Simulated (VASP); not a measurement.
# Mg3Sb2 (P-3m1) in VASP: further runs, part 2 of 2

VASP 6.6.1.

## (4) Band structure, MS2

The input, INCAR:

```
SYSTEM = Mg3Sb2
PREC = Accurate
ENCUT = 520
EDIFF = 1E-6
ISMEAR = -1
SIGMA = 0.05
LREAL = .FALSE.
LASPH = .TRUE.
NELM = 60
ALGO = Normal
ISIF = 2
LWAVE = .FALSE.
LCHARG = .FALSE.
METAGGA = MS2
LMIXTAU = .TRUE.
```

The input, KPOINTS:

```
Automatic mesh
0
G
  7 7 4
  0 0 0
```

The input, POSCAR:

```
Mg3Sb2
1.0
    4.5820000000      0.0000000000      0.0000000000
   -2.2910000000      3.9681284001      0.0000000000
    0.0000000000      0.0000000000      7.2440000000
Sb Mg
2 3
Direct
    0.6666666667      0.3333333333      0.7650000000
    0.3333333333      0.6666666667      0.2350000000
    0.0000000000      0.0000000000      0.0000000000
    0.6666666667      0.3333333333      0.3700000000
    0.3333333333      0.6666666667      0.6300000000
```

The input, KPOINTS_OPT:

```
path GMKGALHA,LM,KH
10
line-mode
reciprocal
 0.0000000000  0.0000000000  0.0000000000  G
 0.5000000000  0.0000000000  0.0000000000  M

 0.5000000000  0.0000000000  0.0000000000  M
 0.3333333333  0.3333333333  0.0000000000  K

 0.3333333333  0.3333333333  0.0000000000  K
 0.0000000000  0.0000000000  0.0000000000  G

 0.0000000000  0.0000000000  0.0000000000  G
 0.0000000000  0.0000000000  0.5000000000  A

 0.0000000000  0.0000000000  0.5000000000  A
 0.5000000000  0.0000000000  0.5000000000  L

 0.5000000000  0.0000000000  0.5000000000  L
 0.3333333333  0.3333333333  0.5000000000  H

 0.3333333333  0.3333333333  0.5000000000  H
 0.0000000000  0.0000000000  0.5000000000  A

 0.5000000000  0.0000000000  0.5000000000  L
 0.5000000000  0.0000000000  0.0000000000  M

 0.3333333333  0.3333333333  0.0000000000  K
 0.3333333333  0.3333333333  0.5000000000  H
```

Potentials or basis: VASP PAW PBE potentials, release 64 (Sb, Mg).

Command:

```
cat potpaw_PBE.64/Sb/POTCAR potpaw_PBE.64/Mg/POTCAR > POTCAR
mpirun -np 1 vasp_std > vasp.out
```

OUTCAR:

```text
SYSTEM = Mg3Sb2
   PREC = Accurate
   ENCUT = 520
   EDIFF = 1E-6
   ISMEAR = -1
   LREAL = .FALSE.
   LASPH = .TRUE.
   NELM = 60
   ISIF = 2
   METAGGA = MS2

 ion  position               nearest neighbor table
   1  0.667  0.333  0.765-   5 2.82   5 2.82   5 2.82   4 2.86   3 3.15   3 3.15   3 3.15
   2  0.333  0.667  0.235-   4 2.82   4 2.82   4 2.82   5 2.86   3 3.15   3 3.15   3 3.15
   3  0.000  0.000  0.000-   1 3.15   2 3.15   2 3.15   1 3.15   1 3.15   2 3.15
   4  0.667  0.333  0.370-   2 2.82   2 2.82   2 2.82   1 2.86   5 3.25   5 3.25   5 3.25
   5  0.333  0.667  0.630-   1 2.82   1 2.82   1 2.82   2 2.86   4 3.25   4 3.25   4 3.25

  LATTYP: Found a hexagonal cell.
 ALAT       =     4.5820000000
 C/A-ratio  =     1.5809690092

  Lattice vectors:

 A1 = (   4.5820000000,   0.0000000000,   0.0000000000)
 A2 = (  -2.2910000000,   3.9681284001,   0.0000000000)
 A3 = (   0.0000000000,   0.0000000000,   7.2440000000)

Analysis of symmetry for initial positions (statically):
=====================================================================
 Subroutine PRICEL returns:
 Original cell was already a primitive cell.
[... 197 lines left out ...]
     12       7.4870      0.00000
[... 331 lines left out ...]
 k-point    24 :       0.4286   -0.0000    0.5000
  band No.  band energies     occupation
      1      -4.7757      2.00000
      2      -4.7316      2.00000
      3      -0.4885      2.00000
      4      -0.2311      2.00000
      5       2.5339      2.00000
      6       2.5366      2.00000
      7       2.5731      2.00000
      8       2.7440      2.00000
      9       4.8905      0.00017
     10       5.8482      0.00000
     11       6.3431      0.00000
     12       6.8827      0.00000

 [... further k-points ...]

------------------------ aborting loop because EDIFF is reached ----------------------------------------

  FORCE on cell =-STRESS in cart. coord.  units (eV):
  Direction    XX          YY          ZZ          XY          YZ          ZX
  --------------------------------------------------------------------------------------
  -------------------------------------------------------------------------------------
  Total       -0.4570747     -0.4570747      0.1629158      0.0000000      0.0000000      0.0000000
  in kB       -5.5600477     -5.5600477      1.9817755      0.0000000      0.0000000      0.0000000
  external PRESSURE =      -3.0461066 kB  Pullay stress =       0.0000000 kB

 VOLUME and BASIS-vectors are now :
 -----------------------------------------------------------------------------
  energy-cutoff  :      520.00
  volume of cell :      131.71
      direct lattice vectors                 reciprocal lattice vectors
     4.582000000  0.000000000  0.000000000     0.218245308  0.126003987  0.000000000
    -2.291000000  3.968128400  0.000000000     0.000000000  0.252007974  0.000000000
     0.000000000  0.000000000  7.244000000     0.000000000  0.000000000  0.138045279

 POSITION                                       TOTAL-FORCE (eV/Angst)
 -----------------------------------------------------------------------------------
      2.29100      1.32271      5.54166        -0.000000      0.000000      0.461093
     -0.00000      2.64542      1.70234         0.000000      0.000000     -0.461093
      0.00000      0.00000      0.00000         0.000000      0.000000      0.000000
      2.29100      1.32271      2.68028        -0.000000      0.000000     -0.176084
     -0.00000      2.64542      4.56372         0.000000      0.000000      0.176084
 -----------------------------------------------------------------------------------
    total drift:                               -0.000000     -0.000000      0.000000

  FREE ENERGIE OF THE ION-ELECTRON SYSTEM (eV)
  ---------------------------------------------------
  free  energy   TOTEN  =       -17.5758858641 eV

  energy  without entropy=      -17.5757541621  energy(sigma->0) =      -17.57582001
```

Wall time 3.8 min (1 thread of Intel Xeon Platinum 8488C (Sapphire Rapids), shared host); peak memory 0.32 GiB.

What came out:

```
Free energy             : -17.5759 eV
Pressure                : -0.3 GPa
Largest force           : 0.461 eV/Å
Band gap on the k mesh  : 0.52 eV, indirect (least direct gap 1.57 eV)
Band gap along the path : 0.38 eV, indirect (least direct gap 1.54 eV)
```

Forces on the atoms (eV/Å):
```
Sb   0.000  0.000  0.461
Sb   0.000  0.000 -0.461
Mg   0.000  0.000  0.000
Mg   0.000  0.000 -0.176
Mg   0.000  0.000  0.176
```

Levels at the corners of the path, in eV from the valence-band top:
```
point  band 5  band 6  band 7  band 8  band 9  band 10  band 11  band 12
    Γ   -1.07   -0.33   -0.33    0.00    1.58     1.62     3.27     3.27
    M   -3.17   -2.25   -2.16   -0.85    0.69     2.22     2.29     3.02
    M   -3.17   -2.25   -2.16   -0.85    0.69     2.22     2.29     3.02
    K   -3.54   -2.49   -2.49   -2.46    0.38     4.32     4.73     4.73
    K   -3.54   -2.49   -2.49   -2.46    0.38     4.32     4.73     4.73
    Γ   -1.07   -0.33   -0.33    0.00    1.58     1.62     3.27     3.27
    Γ   -1.07   -0.33   -0.33    0.00    1.58     1.62     3.27     3.27
    A   -0.80   -0.80   -0.63   -0.63    2.13     2.28     2.96     2.96
    A   -0.80   -0.80   -0.63   -0.63    2.13     2.28     2.96     2.96
    L   -1.72   -1.68   -1.57   -1.48    0.67     1.55     2.00     2.52
    L   -1.72   -1.68   -1.57   -1.48    0.67     1.55     2.00     2.52
    H   -3.84   -3.35   -0.95   -0.95    2.14     2.14     2.66     2.74
    H   -3.84   -3.35   -0.95   -0.95    2.14     2.14     2.66     2.74
    A   -0.80   -0.80   -0.63   -0.63    2.13     2.28     2.96     2.96
    L   -1.72   -1.68   -1.57   -1.48    0.67     1.55     2.00     2.52
    M   -3.17   -2.25   -2.16   -0.85    0.69     2.22     2.29     3.02
    K   -3.54   -2.49   -2.49   -2.46    0.38     4.32     4.73     4.73
    H   -3.84   -3.35   -0.95   -0.95    2.14     2.14     2.66     2.74
```

Caveat: the PAW data sets were made with another functional, which shifts forces and pressure a little; spin-orbit coupling is left out, which moves the levels of the heavy elements; the mesh misses the band edges, which the band path finds closer together.

## (5) The runs side by side

```csv
level,gap on the mesh (eV),pressure (GPa),largest force (eV/Å)
TPSS,0.52,0.7,0.49
revTPSS,0.48,0.1,0.48
MS2,0.52,-0.3,0.46
```

Alike in all rows: task band structure; potentials or basis VASP PAW PBE potentials, release 64 (Sb, Mg); no spin polarisation; cell as given; k mesh 7 × 7 × 4; cutoff (eV) 520; smearing fermi-dirac 0.05 eV.

On the cell as given the gap runs from 0.31 eV (revTPSS) to 0.38 eV (MS2). The pressure there spans -0.3 GPa (MS2) to 0.7 GPa (TPSS); a positive pressure means that this level wants a larger cell, a negative one a smaller.

Caveats: the PAW data sets were made with another functional, which shifts forces and pressure a little; spin-orbit coupling is left out, which moves the levels of the heavy elements; the mesh misses the band edges, which the band path finds closer together.

Total energies depend on the potentials used, so only differences within one code and one set of settings carry meaning.
